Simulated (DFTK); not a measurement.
The system is TiSi.

```
Ti Si
1.0
     3.79895    0.00000    0.00000
     0.00000    1.80670    2.13948
     0.00000   -1.80670    2.13948
Ti Si
1 1
Direct
  0.00000 0.04484 0.04484
  0.50000 0.55666 0.55666
```

The cell comes from a database or a generator and needn't be the stable form of this composition.

Program: DFTK 0.8.2. Alike in all runs: task single point; potentials or basis SG15 1.2 (PBE); no spin polarisation; cell as given; k mesh 1 × 2 × 2; cutoff (eV) 1225; smearing fermi-dirac 0.05 eV; the mesh is coarse, so values aren't converged.

Question: Order these runs on this cell by their band gap on the k mesh, lowest first.
A. level HSE06
B. level PBE0
C. level B3LYP
D. level HSE12

Answer: C (2.06 eV), B (2.39 eV), A (2.65 eV), D (4.03 eV).

Caveats: all runs use coarse meshes; an odd mesh through Γ misses points on the zone boundary, where band edges often lie; the program's treatment of exact exchange at zero wave vector lowers gaps by one to five hundredths of an eV on this mesh and cutoff (some runs); this program's HSE differs a little from the usual definition (some runs).

Runs at the PBE level aren't shown here.

Wall time of the runs with 2 atoms in the input: HSE06 single point, 2 min; B3LYP single point, 2 min; PBE0 single point, 2 min; HSE12 single point, 2.2 min. They ran on one thread of AMD EPYC 9R45 (Zen 5). Launch command: `julia --threads=1 run.jl`. This isn't a like-for-like benchmark. The hosts were shared, so the times are rough.
